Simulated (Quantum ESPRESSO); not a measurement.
Here is a Quantum ESPRESSO 7.5 calculation.

Contents of pw.in:

```
&CONTROL
  calculation = 'scf'
  prefix = 'pwscf'
  outdir = './tmp'
  pseudo_dir = './pseudo'
  tprnfor = .true.
  tstress = .true.
  disk_io = 'low'
/
&SYSTEM
  ibrav = 0
  celldm(1) = 8
  nat = 6
  ntyp = 3
  ecutwfc = 84
  nbnd = 38
  occupations = 'smearing'
  smearing = 'fd'
  degauss = 0.00367493
/
&ELECTRONS
  conv_thr = 1.2d-09
  electron_maxstep = 120
  mixing_beta = 0.5
/
ATOMIC_SPECIES
Bi   208.9804 Bi.upf
Br    79.9040 Br.upf
O     15.9990 O.upf
CELL_PARAMETERS alat
  0.9250209380043   0.0000000000000   0.0000000000000
  0.0000000000000   0.9250209380043   0.0000000000000
  0.0000000000000   0.0000000000000   1.9079147385753
ATOMIC_POSITIONS crystal
Bi     0.5000000000    0.0000000000    0.8460000000
Bi     0.0000000000    0.5000000000    0.1540000000
Br     0.5000000000    0.0000000000    0.3470000000
Br     0.0000000000    0.5000000000    0.6530000000
O      0.5000000000    0.5000000000    0.0000000000
O      0.0000000000    0.0000000000    0.0000000000
K_POINTS automatic
7 7 4 0 0 0
```

The input bands.in:

```
&CONTROL
  calculation = 'bands'
  prefix = 'pwscf'
  outdir = './tmp'
  pseudo_dir = './pseudo'
  disk_io = 'low'
  verbosity = 'high'
/
&SYSTEM
  ibrav = 0
  celldm(1) = 8
  nat = 6
  ntyp = 3
  ecutwfc = 84
  nbnd = 38
  occupations = 'smearing'
  smearing = 'fd'
  degauss = 0.00367493
/
&ELECTRONS
  conv_thr = 1d-08
  electron_maxstep = 120
  mixing_beta = 0.5
  diago_full_acc = .true.
  startingwfc = 'random'
/
ATOMIC_SPECIES
Bi   208.9804 Bi.upf
Br    79.9040 Br.upf
O     15.9990 O.upf
CELL_PARAMETERS alat
  0.9250209380043   0.0000000000000   0.0000000000000
  0.0000000000000   0.9250209380043   0.0000000000000
  0.0000000000000   0.0000000000000   1.9079147385753
ATOMIC_POSITIONS crystal
Bi     0.5000000000    0.0000000000    0.8460000000
Bi     0.0000000000    0.5000000000    0.1540000000
Br     0.5000000000    0.0000000000    0.3470000000
Br     0.0000000000    0.5000000000    0.6530000000
O      0.5000000000    0.5000000000    0.0000000000
O      0.0000000000    0.0000000000    0.0000000000
K_POINTS crystal
60
 0.0000000000  0.0000000000  0.0000000000 1
 0.0000000000  0.0833333333  0.0000000000 1
 0.0000000000  0.1666666667  0.0000000000 1
 0.0000000000  0.2500000000  0.0000000000 1
 0.0000000000  0.3333333333  0.0000000000 1
 0.0000000000  0.4166666667  0.0000000000 1
 0.0000000000  0.5000000000  0.0000000000 1
 0.0833333333  0.5000000000  0.0000000000 1
 0.1666666667  0.5000000000  0.0000000000 1
 0.2500000000  0.5000000000  0.0000000000 1
 0.3333333333  0.5000000000  0.0000000000 1
 0.4166666667  0.5000000000  0.0000000000 1
 0.5000000000  0.5000000000  0.0000000000 1
 0.4500000000  0.4500000000  0.0000000000 1
 0.4000000000  0.4000000000  0.0000000000 1
 0.3500000000  0.3500000000  0.0000000000 1
 0.3000000000  0.3000000000  0.0000000000 1
 0.2500000000  0.2500000000  0.0000000000 1
 0.2000000000  0.2000000000  0.0000000000 1
 0.1500000000  0.1500000000  0.0000000000 1
 0.1000000000  0.1000000000  0.0000000000 1
 0.0500000000  0.0500000000  0.0000000000 1
 0.0000000000  0.0000000000  0.0000000000 1
 0.0000000000  0.0000000000  0.1666666667 1
 0.0000000000  0.0000000000  0.3333333333 1
 0.0000000000  0.0000000000  0.5000000000 1
 0.0000000000  0.0714285714  0.5000000000 1
 0.0000000000  0.1428571429  0.5000000000 1
 0.0000000000  0.2142857143  0.5000000000 1
 0.0000000000  0.2857142857  0.5000000000 1
 0.0000000000  0.3571428571  0.5000000000 1
 0.0000000000  0.4285714286  0.5000000000 1
 0.0000000000  0.5000000000  0.5000000000 1
 0.0714285714  0.5000000000  0.5000000000 1
 0.1428571429  0.5000000000  0.5000000000 1
 0.2142857143  0.5000000000  0.5000000000 1
 0.2857142857  0.5000000000  0.5000000000 1
 0.3571428571  0.5000000000  0.5000000000 1
 0.4285714286  0.5000000000  0.5000000000 1
 0.5000000000  0.5000000000  0.5000000000 1
 0.4545454545  0.4545454545  0.5000000000 1
 0.4090909091  0.4090909091  0.5000000000 1
 0.3636363636  0.3636363636  0.5000000000 1
 0.3181818182  0.3181818182  0.5000000000 1
 0.2727272727  0.2727272727  0.5000000000 1
 0.2272727273  0.2272727273  0.5000000000 1
 0.1818181818  0.1818181818  0.5000000000 1
 0.1363636364  0.1363636364  0.5000000000 1
 0.0909090909  0.0909090909  0.5000000000 1
 0.0454545455  0.0454545455  0.5000000000 1
 0.0000000000  0.0000000000  0.5000000000 1
 0.0000000000  0.5000000000  0.0000000000 1
 0.0000000000  0.5000000000  0.1666666667 1
 0.0000000000  0.5000000000  0.3333333333 1
 0.0000000000  0.5000000000  0.5000000000 1
 0.5000000000  0.5000000000  0.0000000000 1
 0.5000000000  0.5000000000  0.1250000000 1
 0.5000000000  0.5000000000  0.2500000000 1
 0.5000000000  0.5000000000  0.3750000000 1
 0.5000000000  0.5000000000  0.5000000000 1
```

Potentials or basis: PseudoDojo 0.4.1 SR LDA standard.

Launch:

```sh
$ OMP_NUM_THREADS=1 mpirun -n 2 pw.x -nk 2 -in pw.in > pw.out
$ OMP_NUM_THREADS=1 mpirun -n 2 pw.x -nk 2 -in bands.in > bands.out
```

(1) Estimate the band gap on the k mesh.

(2) Predict the band gap along the path.

(3) What does it give for the largest force?

Answers

(1) 2.05 eV, indirect (least direct gap 2.22 eV).

(2) 2.05 eV, indirect (least direct gap 2.22 eV).

(3) 0.186 eV/Å.

Caveat: some levels on the path didn't converge; spin-orbit coupling is left out, which as a rule narrows the gap of such compounds by several tenths of an eV.

Run time: the LDA band structure behind this (6 atoms in its input) took 6 min (wall time) on 2 MPI ranks of Arm Neoverse V1. The host was shared, so the time is rough.
